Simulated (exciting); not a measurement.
Write the native input for exciting sodium that does the following.

* Task: single point
* Functional: PBEsol
* Potentials or basis: all-electron LAPW+lo, shipped species files, valence relativity iora*
* rgkmax: 7.5
* k mesh: 5 × 5 × 3
* Occupations: gaussian, width 0.1 eV
* Spin: no spin polarisation
* outputlevel: low
* gmaxvr (cutoff of density and potential): 14 1/bohr
* lmaxapw (and lmaxmat): 10
* lmaxvr: 8
* nempty: 12
* Valence relativity: iora*
* epsengy: 1e-05 Ha
* epspot: 1e-05 Ha
* maxscl: 60
* Muffin-tin radii: Sn 2.3, S 1.9 bohr

Crystal: SnS2 (Berndtite-2T).

```xyz
3
Lattice="3.5959 -0.0402 -0.0842 -1.8327 3.2204 0.1066 -0.1357 0.1201 5.8540" Properties=species:S:1:pos:R:3 pbc="T T T"
Sn    0.0000    0.0000    0.0000
S     1.6846    1.1368    4.3699
S    -0.0571    2.1636    1.5065
```

The cell isn't the ideal one: cell strained at random at fixed volume.

These files were run (other wordings do the same):

input.xml

```xml
<input>
  <title>SnS2</title>
  <structure speciespath="./" tshift="false">
    <crystal scale="6.797559087">
      <basevect>0.999663797471 -0.011163951757 -0.023402098185</basevect>
      <basevect>-0.509499928773 0.895268143912 0.029637375688</basevect>
      <basevect>-0.037736647825 0.033397335036 1.627404370227</basevect>
    </crystal>
    <species speciesfile="Sn.xml" rmt="2.3">
      <atom coord="0.000000000000 0.000000000000 0.000000000000"/>
    </species>
    <species speciesfile="S.xml" rmt="1.9">
      <atom coord="0.666666666700 0.333333333300 0.750000000000"/>
      <atom coord="0.333333333300 0.666666666700 0.250000000000"/>
    </species>
  </structure>
  <groundstate do="fromscratch" ngridk="5 5 3" rgkmax="7.5" gmaxvr="14" lmaxapw="10" lmaxmat="10" lmaxvr="8" xctype="GGA_PBE_SOL" stype="Gaussian" swidth="0.00367493" nempty="12" ValenceRelativity="iora*" epsengy="1e-05" epspot="1e-05" maxscl="60" tforce="true" outputlevel="low" deband="0.005" niterconvcheck="1"/>
</input>
```

Potentials or basis: all-electron LAPW+lo, shipped species files, valence relativity iora*.

Command:

```sh
$ OMP_NUM_THREADS=1 exciting_smp
```

Results of the run:

* Largest force: 0.436 eV/Å
* Band gap on the k mesh: 1.20 eV, indirect (least direct gap 1.78 eV)

Caveat: spin-orbit coupling is left out, which moves the levels of the heavy elements; an odd mesh through Γ misses points on the zone boundary, where band edges often lie.

Run time: 3.6 min on 1 thread of Arm Neoverse V2, on a shared host, peak memory 0.18 GiB.
